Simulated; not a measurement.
## ThSiO₄

Level of theory: DFT, PBE, scalar-relativistic, no spin polarisation; plane waves to 420 eV with PAW datasets, 4×4×4 k-mesh, Gaussian smearing of 0.05 eV; PAW files: the program's generated set soft_2.

```
Th Si O
1.0
     6.55065    0.00000    0.02018
     0.00000    7.02336    0.00000
    -4.76965    0.00000    6.59583
Th Si O
4 4 16
Direct
  0.81197 0.15288 0.71570
  0.18803 0.65288 0.78430
  0.18803 0.84712 0.28430
  0.81197 0.34712 0.21570
  0.30891 0.16143 0.69822
  0.69109 0.66143 0.80178
  0.69109 0.83857 0.30178
  0.30891 0.33857 0.19822
  0.10786 0.33940 0.61162
  0.89214 0.83940 0.88838
  0.89214 0.66060 0.38838
  0.10786 0.16060 0.11162
  0.34852 0.10326 0.52298
  0.65148 0.60326 0.97702
  0.65148 0.89674 0.47702
  0.34852 0.39674 0.02298
  0.60086 0.21231 0.88080
  0.39914 0.71231 0.61920
  0.39914 0.78769 0.11920
  0.60086 0.28769 0.38080
  0.82693 0.49709 0.75266
  0.17307 0.99709 0.74734
  0.17307 0.50291 0.24734
  0.82693 0.00291 0.25266
```

The chain of runs began from a cell as deposited in COD, expanded in volume.

Task: Which orbitals make up the states within about 0.6 eV of each band edge?

Result: Valence edge: O 2p 94 %. Conduction edge: Th 5f 92 %. Shares are among the projected shells; the gap is 4.69 eV.

Density of states (tetrahedra, averaged over 0.5 eV; states/eV per cell of 24 atoms; energy in eV from the Fermi level; projections on Löwdin-orthogonalised atomic orbitals, summed over sites):

| E | total | O 2p | Th 5f | Th 6d | Si 3p | O 2s |
| --- | --- | --- | --- | --- | --- | --- |
| -5.60 | 12.0 | 9.1 | 0.2 | 0.8 | 1.0 | 0.3 |
| -5.10 | 19.2 | 15.4 | 0.4 | 1.7 | 0.5 | 0.3 |
| -4.60 | 18.0 | 15.1 | 0.4 | 1.3 | 0.3 | 0.2 |
| -4.10 | 23.0 | 19.9 | 0.7 | 1.1 | 0.2 | 0.2 |
| -3.60 | 25.5 | 22.5 | 0.9 | 0.9 | 0.2 | 0.1 |
| -3.10 | 24.3 | 22.1 | 0.8 | 0.5 | 0.1 | 0.1 |
| -2.60 | 16.0 | 15.0 | 0.3 | 0.2 | 0.1 | 0.0 |
| -2.10 | 0.0 | 0.0 | 0.0 | 0.0 | 0.0 | 0.0 |
| -1.60 | 0.0 | 0.0 | 0.0 | 0.0 | 0.0 | 0.0 |
| -1.10 | 0.0 | 0.0 | 0.0 | 0.0 | 0.0 | 0.0 |
| -0.60 | 0.0 | 0.0 | 0.0 | 0.0 | 0.0 | 0.0 |
| -0.10 | 0.0 | 0.0 | 0.0 | 0.0 | 0.0 | 0.0 |
| 0.40 | 0.0 | 0.0 | 0.0 | 0.0 | 0.0 | 0.0 |
| 0.90 | 0.0 | 0.0 | 0.0 | 0.0 | 0.0 | 0.0 |
| 1.40 | 0.0 | 0.0 | 0.0 | 0.0 | 0.0 | 0.0 |
| 1.90 | 0.0 | 0.0 | 0.0 | 0.0 | 0.0 | 0.0 |
| 2.40 | 26.3 | 0.4 | 23.8 | 1.4 | 0.1 | 0.1 |
| 2.90 | 72.9 | 2.4 | 66.2 | 3.0 | 0.4 | 0.4 |
| 3.40 | 12.8 | 0.7 | 11.2 | 0.6 | 0.1 | 0.1 |
| 3.90 | 2.2 | 0.1 | 0.2 | 1.2 | 0.1 | 0.2 |
| 4.40 | 13.5 | 1.1 | 1.0 | 9.0 | 0.4 | 0.9 |
| 4.90 | 13.8 | 1.5 | 1.1 | 7.6 | 0.7 | 1.3 |

The lowest excitation takes an electron from O back to Th, as in ionic insulators.

Kohn–Sham gaps of semilocal functionals lie under measured ones, often by a third or more. Scalar-relativistic only: spin–orbit splittings of the heavy atoms' levels are missing.

Timing: the PBE single point behind this (24 atoms in its input) took 2.3 min (wall time) on 8 threads of Arm Neoverse N1. Launch command: `dft run input.yaml --threads 8 --pin off --max-ram 14336MiB --backend cpu --events-out ev --progress --plain --runs-dir out`. The host was shared, so the time is rough. The program was a development build.
